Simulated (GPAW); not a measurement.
# Te2Pd (Merenskyite) (P-3m1) in GPAW: notebook

Aim: see how the results for Te2Pd (Merenskyite) move with the level of theory and the settings. Levels: PBE, PBEsol+D3(BJ). Tasks: relaxation of cell and atoms, single point.

All numbers are computed with GPAW 26.7.0; they aren't measurements. Logs are shortened: lines on timing, memory, paths and dates and some standing lists are left out, and cuts for length are marked. The log counts tension as positive stress, the text compression.

## Step 1: The structure

Symmetry: P-3m1, No. 164, trigonal system. Conventional cell: a = 4.037 Å, b = 4.037 Å, c = 5.126 Å, α = 90.00°, β = 90.00°, γ = 120.00°. Around Te (site symmetry 3m) lie 3 Pd at 2.66 Å. Around Pd (site symmetry -3m) lie 6 Te at 2.66 Å.

## Step 2: Relaxation of cell and atoms, PBE

Input file run.py:

```python
from ase.filters import FrechetCellFilter
from ase.io import read, write
from ase.optimize import LBFGS
from gpaw import GPAW, PW

atoms = read('POSCAR')

calc = GPAW(mode=PW(600),
            xc='PBE',
            kpts={'size': (6, 6, 4), 'gamma': True},
            occupations={'name': 'fermi-dirac', 'width': 0.05},
            nbands=26,
            convergence={'density': 1e-06, 'energy': 1e-06, 'eigenstates': 1e-10},
            maxiter=150,
            txt='gpaw.txt')
atoms.calc = calc
opt = LBFGS(FrechetCellFilter(atoms), trajectory='relax.traj', logfile='-')
done = opt.run(fmax=0.02, steps=60)
calc.write('gs.gpw')
write('result.traj', atoms)
print('Converged:', done)
print('Cell:', atoms.cell.cellpar().round(4))
print('Volume:', round(atoms.get_volume(), 4))
print(atoms.get_scaled_positions().round(5))
```

Input file POSCAR:

```
Te2Pd
1.0
    4.0365000000      0.0000000000      0.0000000000
   -2.0182500000      3.4957115424      0.0000000000
    0.0000000000      0.0000000000      5.1262000000
Te Pd
2 1
Direct
    0.6666666667      0.3333333333      0.7500000000
    0.3333333333      0.6666666667      0.2500000000
    0.0000000000      0.0000000000      0.0000000000
```

Potentials or basis: GPAW PAW data sets (gpaw-data 1.2.1), pw.

Command:

```console
$ OMP_NUM_THREADS=1 python run.py
```

gpaw.txt:

```text
__  _  _
 | _ |_)|_||  |
 |__||  | ||/\| - 26.7.0

Input parameters:
  mode=PW(ecut=600.0),
  convergence={'density': 1e-06, 'energy': 1e-06, 'eigenstates': 1e-10},
  kpts=MonkhorstPack(size=(6, 6, 4), gamma=True),
  maxiter=150,
  nbands=26,
  occupations=Occupations(name='fermi-dirac', width=0.05),
  xc=XC(name='PBE')

Diagonalizing LCAO Hamiltonian
Converting LCAO to pw mode

             Te

         Te

       Pd

Atoms  # Å, Bohr magnetons
|   | symbol |         x |        y |        z |    initial magnetic moments |
|---|--------|-----------|----------|----------|-----------------------------|
| 0 |     Te |  2.018250 | 1.165237 | 3.844650 | ( 0.0000,  0.0000,  0.0000) |
| 1 |     Te | -0.000000 | 2.330474 | 1.281550 | ( 0.0000,  0.0000,  0.0000) |
| 2 |     Pd |  0.000000 | 0.000000 | 0.000000 | ( 0.0000,  0.0000,  0.0000) |

Unit cell  # Å
| periodic |         x |        y |        z |  lengths |     angles |
|----------|-----------|----------|----------|----------|------------|
|      yes |  4.036500 | 0.000000 | 0.000000 | 4.036500 |  90.000000 |
|      yes | -2.018250 | 3.495712 | 0.000000 | 4.036500 |  90.000000 |
|      yes |  0.000000 | 0.000000 | 5.126200 | 5.126200 | 120.000000 |

Number of symmetries: 12
Symmetry operations  # r_c * U_cc + t_c -> r_c
|    | kind |            matrix            |
|----|------|------------------------------|
|  0 |  σ   |  1, 1, 0,  0,-1, 0,  0, 0, 1 |
|  1 |  S6  |  1, 1, 0, -1, 0, 0,  0, 0,-1 |
|  2 |  E   |  1, 0, 0,  0, 1, 0,  0, 0, 1 |
|  3 |  C2  |  1, 0, 0, -1,-1, 0,  0, 0,-1 |
|  4 |  C2  |  0, 1, 0,  1, 0, 0,  0, 0,-1 |
|  5 |  C3  |  0, 1, 0, -1,-1, 0,  0, 0, 1 |
|  6 |  S6  |  0,-1, 0,  1, 1, 0,  0, 0,-1 |
|  7 |  σ   |  0,-1, 0, -1, 0, 0,  0, 0, 1 |
|  8 |  σ   | -1, 0, 0,  1, 1, 0,  0, 0, 1 |
|  9 |  i   | -1, 0, 0,  0,-1, 0,  0, 0,-1 |
| 10 |  C3  | -1,-1, 0,  1, 0, 0,  0, 0, 1 |
| 11 |  C2  | -1,-1, 0,  0, 1, 0,  0, 0,-1 |
[... 216 lines left out ...]
Atoms  # Å, Bohr magnetons
|   | symbol |         x |        y |        z |    initial magnetic moments |
|---|--------|-----------|----------|----------|-----------------------------|
| 0 |     Te |  2.027726 | 1.170708 | 3.846763 | ( 0.0000,  0.0000,  0.0000) |
| 1 |     Te | -0.000000 | 2.341417 | 1.299728 | ( 0.0000,  0.0000,  0.0000) |
| 2 |     Pd |  0.000000 | 0.000000 | 0.000000 | ( 0.0000,  0.0000,  0.0000) |

Unit cell  # Å
| periodic |         x |        y |        z |  lengths |     angles |
|----------|-----------|----------|----------|----------|------------|
|      yes |  4.055453 | 0.000000 | 0.000000 | 4.055453 |  90.000000 |
|      yes | -2.027726 | 3.512125 | 0.000000 | 4.055453 |  90.000000 |
|      yes |  0.000000 | 0.000000 | 5.146491 | 5.146491 | 120.000000 |

Number of symmetries: 12
Symmetry operations  # r_c * U_cc + t_c -> r_c
|    | kind |            matrix            |
|----|------|------------------------------|
|  0 |  σ   |  1, 1, 0,  0,-1, 0,  0, 0, 1 |
|  1 |  S6  |  1, 1, 0, -1, 0, 0,  0, 0,-1 |
|  2 |  E   |  1, 0, 0,  0, 1, 0,  0, 0, 1 |
|  3 |  C2  |  1, 0, 0, -1,-1, 0,  0, 0,-1 |
|  4 |  C2  |  0, 1, 0,  1, 0, 0,  0, 0,-1 |
|  5 |  C3  |  0, 1, 0, -1,-1, 0,  0, 0, 1 |
|  6 |  S6  |  0,-1, 0,  1, 1, 0,  0, 0,-1 |
|  7 |  σ   |  0,-1, 0, -1, 0, 0,  0, 0, 1 |
|  8 |  σ   | -1, 0, 0,  1, 1, 0,  0, 0, 1 |
|  9 |  i   | -1, 0, 0,  0,-1, 0,  0, 0,-1 |
| 10 |  C3  | -1,-1, 0,  1, 0, 0,  0, 0, 1 |
| 11 |  C2  | -1,-1, 0,  0, 1, 0,  0, 0,-1 |
[... 132 lines left out ...]
SCF iterations
|iter     | |      energy | eigst |  dens |
|---------|-|-------------|-------|-------|
|iter:   1| |  -11.311109 | -1.61 |       |
|iter:   2| |  -11.292640 | -3.78 | -1.73 |
|iter:   3| |  -11.239488 | -2.71 | -1.77 |
|iter:   4| |  -11.233289 | -3.39 | -2.30 |
|iter:   5| |  -11.232911 | -4.63 | -2.68 |
|iter:   6| |  -11.232771 | -4.79 | -2.95 |
|iter:   7| |  -11.232771 | -6.22 | -3.58 |
|iter:   8| |  -11.232772c| -6.92 | -4.06 |
|iter:   9| |  -11.232772c| -8.06 | -4.76 |
|iter:  10| |  -11.232772c| -8.96 | -5.40 |
|iter:  11| |  -11.232772c| -9.85 | -6.06c|
|iter:  12| |  -11.232772c|-10.27c| -6.53c|

Converged in 12 steps
Energy contributions relative to reference atoms: (reference = -506808.857586)

Energy contributions:
  Kinetic:          11.658142
  Coulomb:         -15.146917
  Zero:              0.091994
  External:          0.000000
  Xc:               -7.828813
  Entropy:          -0.014358
  Spinorbit:         0.000000
  ----------------------------
  Free energy:     -11.239951
  Extrapolated:    -11.232772
[... 31 lines left out ...]
Stress tensor  # eV/Ang^3
|         x |         y |         z |
|-----------|-----------|-----------|
| -0.027881 |  0.000000 |  0.000000 |
|  0.000000 | -0.027881 |  0.000000 |
|  0.000000 |  0.000000 | -0.024317 |

Forces  # eV/Ang
|       x |        y |        z |
|---------|----------|----------|
| 0.00000 |  0.00000 | -0.65211 |  # Te   0
| 0.00000 | -0.00000 |  0.65211 |  # Te   1
| 0.00000 |  0.00000 |  0.00000 |  # Pd   2

Interpolating wave functions to new cell

             Te

         Te

       Pd

Atoms  # Å, Bohr magnetons
|   | symbol |         x |        y |         z |    initial magnetic moments |
|---|--------|-----------|----------|-----------|-----------------------------|
| 0 |     Te |  2.050213 | 1.183691 |  3.851713 | ( 0.0000,  0.0000,  0.0000) |
| 1 |     Te | -0.000000 | 2.367382 |  1.344520 | ( 0.0000,  0.0000,  0.0000) |
| 2 |     Pd |  0.000000 | 0.000000 | -0.000000 | ( 0.0000,  0.0000,  0.0000) |

Unit cell  # Å
| periodic |         x |         y |         z |  lengths |     angles |
|----------|-----------|-----------|-----------|----------|------------|
|      yes |  4.100426 | -0.000000 |  0.000000 | 4.100426 |  90.000000 |
|      yes | -2.050213 |  3.551073 | -0.000000 | 4.100426 |  90.000000 |
|      yes |  0.000000 | -0.000000 |  5.196233 | 5.196233 | 120.000000 |
[... 228 lines left out ...]
         Te

       Pd

Atoms  # Å, Bohr magnetons
|   | symbol |         x |        y |         z |    initial magnetic moments |
|---|--------|-----------|----------|-----------|-----------------------------|
| 0 |     Te |  2.052651 | 1.185098 |  3.851933 | ( 0.0000,  0.0000,  0.0000) |
| 1 |     Te | -0.000000 | 2.370197 |  1.350804 | ( 0.0000,  0.0000,  0.0000) |
| 2 |     Pd | -0.000000 | 0.000000 | -0.000000 | ( 0.0000,  0.0000,  0.0000) |

Unit cell  # Å
| periodic |         x |         y |         z |  lengths |     angles |
|----------|-----------|-----------|-----------|----------|------------|
|      yes |  4.105301 |  0.000000 | -0.000000 | 4.105301 |  90.000000 |
|      yes | -2.052651 |  3.555295 | -0.000000 | 4.105301 |  90.000000 |
|      yes |  0.000000 | -0.000000 |  5.202737 | 5.202737 | 120.000000 |
[... 442 lines left out ...]
|         19 |        13.859 |     0.000 |
|         20 |        16.951 |     0.000 |
|        ... |               |           |
|         25 |        17.990 |     0.000 |

No gap
No difference between direct/indirect transitions

Stress tensor  # eV/Ang^3
|        x |        y |         z |
|----------|----------|-----------|
| 0.001550 | 0.000000 |  0.000000 |
| 0.000000 | 0.001550 |  0.000000 |
| 0.000000 | 0.000000 | -0.000137 |

Forces  # eV/Ang
|        x |        y |        z |
|----------|----------|----------|
| -0.00000 |  0.00000 | -0.02938 |  # Te   0
|  0.00000 | -0.00000 |  0.02938 |  # Te   1
|  0.00000 |  0.00000 |  0.00000 |  # Pd   2
[... 248 lines left out ...]
         Te

       Pd

Atoms  # Å, Bohr magnetons
|   | symbol |         x |         y |        z |    initial magnetic moments |
|---|--------|-----------|-----------|----------|-----------------------------|
| 0 |     Te |  2.049938 |  1.183532 | 3.848002 | ( 0.0000,  0.0000,  0.0000) |
| 1 |     Te | -0.000000 |  2.367064 | 1.359848 | ( 0.0000,  0.0000,  0.0000) |
| 2 |     Pd | -0.000000 | -0.000000 | 0.000000 | ( 0.0000,  0.0000,  0.0000) |

Unit cell  # Å
| periodic |         x |         y |         z |  lengths |     angles |
|----------|-----------|-----------|-----------|----------|------------|
|      yes |  4.099875 | -0.000000 |  0.000000 | 4.099875 |  90.000000 |
|      yes | -2.049938 |  3.550596 | -0.000000 | 4.099875 |  90.000000 |
|      yes |  0.000000 | -0.000000 |  5.207850 | 5.207850 | 120.000000 |
[... 201 lines left out ...]
|         19 |        13.897 |     0.000 |
|         20 |        16.979 |     0.000 |
|        ... |               |           |
|         25 |        18.019 |     0.000 |

No gap
No difference between direct/indirect transitions

Stress tensor  # eV/Ang^3
|        x |         y |         z |
|----------|-----------|-----------|
| 0.001198 |  0.000000 |  0.000000 |
| 0.000000 |  0.001198 | -0.000000 |
| 0.000000 | -0.000000 |  0.000455 |

Forces  # eV/Ang
|        x |        y |        z |
|----------|----------|----------|
|  0.00000 | -0.00000 |  0.00946 |  # Te   0
| -0.00000 |  0.00000 | -0.00946 |  # Te   1
|  0.00000 | -0.00000 |  0.00000 |  # Pd   2

Interpolating wave functions to new cell

             Te

         Te

       Pd

Atoms  # Å, Bohr magnetons
|   | symbol |         x |         y |        z |    initial magnetic moments |
|---|--------|-----------|-----------|----------|-----------------------------|
| 0 |     Te |  2.048310 |  1.182592 | 3.846760 | ( 0.0000,  0.0000,  0.0000) |
| 1 |     Te | -0.000000 |  2.365184 | 1.360988 | ( 0.0000,  0.0000,  0.0000) |
| 2 |     Pd | -0.000000 | -0.000000 | 0.000000 | ( 0.0000,  0.0000,  0.0000) |

Unit cell  # Å
| periodic |         x |         y |        z |  lengths |     angles |
|----------|-----------|-----------|----------|----------|------------|
|      yes |  4.096619 |  0.000000 | 0.000000 | 4.096619 |  90.000000 |
|      yes | -2.048310 |  3.547776 | 0.000000 | 4.096619 |  90.000000 |
|      yes |  0.000000 | -0.000000 | 5.207748 | 5.207748 | 120.000000 |

Number of symmetries: 12
Symmetry operations  # r_c * U_cc + t_c -> r_c
|    | kind |            matrix            |
|----|------|------------------------------|
|  0 |  σ   |  1, 1, 0,  0,-1, 0,  0, 0, 1 |
|  1 |  S6  |  1, 1, 0, -1, 0, 0,  0, 0,-1 |
|  2 |  E   |  1, 0, 0,  0, 1, 0,  0, 0, 1 |
|  3 |  C2  |  1, 0, 0, -1,-1, 0,  0, 0,-1 |
|  4 |  C2  |  0, 1, 0,  1, 0, 0,  0, 0,-1 |
|  5 |  C3  |  0, 1, 0, -1,-1, 0,  0, 0, 1 |
|  6 |  S6  |  0,-1, 0,  1, 1, 0,  0, 0,-1 |
|  7 |  σ   |  0,-1, 0, -1, 0, 0,  0, 0, 1 |
|  8 |  σ   | -1, 0, 0,  1, 1, 0,  0, 0, 1 |
|  9 |  i   | -1, 0, 0,  0,-1, 0,  0, 0,-1 |
| 10 |  C3  | -1,-1, 0,  1, 0, 0,  0, 0, 1 |
| 11 |  C2  | -1,-1, 0,  0, 1, 0,  0, 0,-1 |
[... 192 lines left out ...]
Stress tensor  # eV/Ang^3
|        x |        y |        z |
|----------|----------|----------|
| 0.000390 | 0.000000 | 0.000000 |
| 0.000000 | 0.000390 | 0.000000 |
| 0.000000 | 0.000000 | 0.000085 |

Forces  # eV/Ang
|       x |        y |        z |
|---------|----------|----------|
| 0.00000 |  0.00000 |  0.00853 |  # Te   0
| 0.00000 |  0.00000 | -0.00853 |  # Te   1
| 0.00000 | -0.00000 |  0.00000 |  # Pd   2

# Writing to gs.gpw (mode='')
```

Wall time 3.5 min (1 thread of Arm Neoverse V2, shared host); peak memory 0.28 GiB.

Results:

```
Free energy                            : -11.2979 eV
Relaxed volume                         : 25.23 Å³/atom
Relaxed cell                           : a = 4.097 Å, b = 4.097 Å, c = 5.208 Å, α = 90.00°, β = 90.00°, γ = 120.00°
Space group after relaxing (to 0.05 Å) : P-3m1 (No. 164)
Energy gained by relaxing              : 36.8 meV/atom
Ionic steps                            : 8
Pressure after relaxing                : 0.0 GPa
Largest force after relaxing           : 0.009 eV/Å
Band gap on the k mesh                 : none (metal or under the smearing width)
```

Forces in eV/Å, atoms in the order of the input:
```
Te   0.000  0.000  0.009
Te   0.000  0.000 -0.009
Pd   0.000  0.000  0.000
```

Step by step:
```csv
step,energy change (eV),largest force (eV/Å),pressure (GPa),volume (Å³)
1,0.0000,0.9137,6.20,72.33
2,-0.0525,0.6521,4.28,73.30
3,-0.1091,0.1051,0.32,75.66
4,-0.1099,0.0425,-0.10,75.94
5,-0.1100,0.0294,-0.16,75.96
6,-0.1102,0.0049,-0.21,75.93
7,-0.1104,0.0095,-0.15,75.81
8,-0.1104,0.0085,-0.05,75.69
```

Final structure:
```
Te Pd
1.0
     4.09662    0.00000    0.00000
    -2.04831    3.54778    0.00000
     0.00000    0.00000    5.20775
Te Pd
2 1
Direct
  0.66667 0.33333 0.73866
  0.33333 0.66667 0.26134
  0.00000 0.00000 0.00000
```

Caveat: the real-space grid changes only in steps as the cell moves.

## Step 3: Single point, PBE

Input file run.py:

```python
from ase.dft.bandgap import bandgap
from ase.io import read, write
from ase.units import GPa
from gpaw import GPAW, PW

atoms = read('Te2Pd.cif')

calc = GPAW(mode=PW(300),
            xc='PBE',
            kpts={'size': (6, 6, 4), 'gamma': True},
            occupations={'name': 'fermi-dirac', 'width': 0.05},
            nbands=26,
            convergence={'density': 1e-05, 'energy': 1e-05},
            maxiter=75,
            txt='gpaw.txt')
atoms.calc = calc
energy = atoms.get_potential_energy()
forces = atoms.get_forces()
stress = atoms.get_stress()
calc.write('gs.gpw')
write('result.traj', atoms)
print(f'Energy: {energy:.6f} eV')
print('Forces (eV/A):')
print(forces.round(4))
print('Stress (GPa):', (stress / GPa).round(3))
print('Fermi level:', round(calc.get_fermi_level(), 4), 'eV')
print(f'Gap: {bandgap(calc)[0]:.4f} eV, direct: {bandgap(calc, direct=True)[0]:.4f} eV')
```

Input file Te2Pd.cif:

```cif
data_Te2Pd
_cell_length_a 4.03650000
_cell_length_b 4.03650000
_cell_length_c 5.12620000
_cell_angle_alpha 90.00000000
_cell_angle_beta 90.00000000
_cell_angle_gamma 120.00000000
_space_group_name_H-M_alt 'P1'
_space_group_name_Hall 'P 1'
_space_group_IT_number 1
loop_
_space_group_symop_operation_xyz
'x,y,z'
loop_
_atom_site_label
_atom_site_type_symbol
_atom_site_symmetry_multiplicity
_atom_site_Wyckoff_symbol
_atom_site_fract_x
_atom_site_fract_y
_atom_site_fract_z
_atom_site_occupancy
Te1 Te 1 a 0.6666666667 0.3333333333 0.7500000000 1
Te2 Te 1 a 0.3333333333 0.6666666667 0.2500000000 1
Pd1 Pd 1 a 0.0000000000 0.0000000000 0.0000000000 1
```

Potentials or basis: GPAW PAW data sets (gpaw-data 1.2.1), pw.

Command:

```console
$ OMP_NUM_THREADS=1 python run.py
```

Run time: 12 s. Hardware: 1 thread of Arm Neoverse V2, shared host; peak memory 0.14 GiB.

The run converged, but some of its settings lie outside the range that counts as converged, so its numbers aren't taken as properties of the crystal.

What came out:

```yaml
Free_energy: -10.8481 eV
Pressure: 4.3 GPa
Largest_force: 0.915 eV/Å
Band_gap_on_the_k_mesh: none (metal or under the smearing width)
```

Caveat: the cutoff is short for stress and forces, so pressures can be off by a GPa or more; the cell's inner coordinates are idealised or old, which leaves forces on the atoms.

## Step 4: Relaxation of cell and atoms, PBEsol+D3(BJ)

Input file run.py:

```python
from ase.calculators.mixing import SumCalculator
from ase.filters import FrechetCellFilter
from ase.io import read, write
from ase.optimize import BFGS
from dftd3.ase import DFTD3
from gpaw import GPAW, PW, setup_paths

setup_paths.insert(0, '.')

atoms = read('Te2Pd.cif')

calc = GPAW(mode=PW(600),
            xc='PBEsol',
            kpts={'size': (6, 6, 4), 'gamma': True},
            occupations={'name': 'fermi-dirac', 'width': 0.05},
            nbands=26,
            convergence={'density': 1e-05, 'energy': 1e-05},
            maxiter=150,
            txt='gpaw.txt')
atoms.calc = SumCalculator([calc, DFTD3(method='pbesol', damping='d3bj')])
opt = BFGS(FrechetCellFilter(atoms), trajectory='relax.traj', logfile='-')
done = opt.run(fmax=0.02, steps=100)
calc.write('gs.gpw')
write('result.traj', atoms)
print('Converged:', done)
print('Cell:', atoms.cell.cellpar().round(4))
print('Volume:', round(atoms.get_volume(), 4))
print(atoms.get_scaled_positions().round(5))
```

Input file Te2Pd.cif:

```cif
data_Te2Pd
_cell_length_a 4.03650000
_cell_length_b 4.03650000
_cell_length_c 5.12620000
_cell_angle_alpha 90.00000000
_cell_angle_beta 90.00000000
_cell_angle_gamma 120.00000000
_space_group_name_H-M_alt 'P-3m1'
_space_group_name_Hall '-P 3 2"'
_space_group_IT_number 164
loop_
_space_group_symop_operation_xyz
'x,y,z'
'-x,-y,-z'
'-y,x-y,z'
'y,-x+y,-z'
'-x+y,-x,z'
'x-y,x,-z'
'y,x,-z'
'-y,-x,z'
'x-y,-y,-z'
'-x+y,y,z'
'-x,-x+y,-z'
'x,x-y,z'
loop_
_atom_site_label
_atom_site_type_symbol
_atom_site_symmetry_multiplicity
_atom_site_Wyckoff_symbol
_atom_site_fract_x
_atom_site_fract_y
_atom_site_fract_z
_atom_site_occupancy
Te1 Te 2 d 0.6666666667 0.3333333333 0.7500000000 1
Pd1 Pd 1 a 0.0000000000 0.0000000000 0.0000000000 1
```

Potentials or basis: PAW data sets generated in the run's folder for this functional, pw.

Command:

```console
$ gpaw-setup -f PBEsol Pd Te
$ OMP_NUM_THREADS=1 python run.py
```

Run time: 3.7 min. Hardware: 1 thread of Arm Neoverse V2, shared host; peak memory 0.31 GiB.

The run converged. Its results:

* Free energy: -14.4734 eV
* Relaxed volume: 22.66 Å³/atom
* Relaxed cell: a = 3.986 Å, b = 3.986 Å, c = 4.940 Å, α = 90.00°, β = 90.00°, γ = 120.00°
* Space group after relaxing (to 0.05 Å): P-3m1 (No. 164)
* Energy gained by relaxing: 36.5 meV/atom
* Ionic steps: 11
* Pressure after relaxing: 0.0 GPa
* Largest force after relaxing: 0.009 eV/Å
* Band gap on the k mesh: none (metal or under the smearing width)
* Dispersion energy per atom: -0.536 eV

Forces in eV/Å, atoms in the order of the input:
```
Te   0.000  0.000 -0.009
Te   0.000  0.000  0.009
Pd   0.000  0.000  0.000
```

Step by step:
```
step  energy change (eV)  largest force (eV/Å)  pressure (GPa)  volume (Å³)
   1              0.0000                0.6916           -1.63        72.33
   2             -0.0160                0.6199           -1.70        72.08
   3             -0.1044                0.0729           -1.14        68.79
   4             -0.1057                0.0816           -0.80        68.46
   5             -0.1073                0.0472           -0.11        67.99
   6             -0.1078                0.0088            0.15        67.89
   7             -0.1082                0.0179            0.23        67.90
   8             -0.1086                0.0386            0.25        67.93
   9             -0.1092                0.0486            0.19        67.97
  10             -0.1096                0.0323            0.09        67.98
  11             -0.1096                0.0086            0.01        67.97
```

Final structure:
```
CELL_PARAMETERS angstrom
3.98563 0.00000 0.00000
-1.99281 3.45165 0.00000
0.00000 0.00000 4.94046
ATOMIC_POSITIONS crystal
Te 0.66667 0.33333 0.72653
Te 0.33333 0.66667 0.27347
Pd 0.00000 0.00000 0.00000
```

Levels at points of the mesh, in eV from the Fermi level:
| k point | band 11 | band 12 | band 13 | band 14 | band 15 | band 16 | band 17 | band 18 |
| --- | --- | --- | --- | --- | --- | --- | --- | --- |
| (0.00, 0.00, 0.00) | -2.46 | -0.08 | -0.08 | 0.47 | 0.47 | 1.93 | 2.94 | 5.41 |
| (0.00, 0.00, 0.50) | -1.98 | -1.19 | -1.19 | -0.78 | 2.07 | 2.07 | 4.69 | 5.44 |
| (0.50, 0.50, 0.00) | -3.32 | -3.22 | -2.89 | -2.42 | -0.06 | 2.68 | 3.90 | 6.06 |
| (0.50, 0.50, 0.50) | -3.28 | -2.99 | -1.85 | -0.36 | -0.14 | 1.51 | 4.84 | 5.66 |

Caveat: the real-space grid changes only in steps as the cell moves; pairwise dispersion overbinds metals, which lowers pressure and volume.
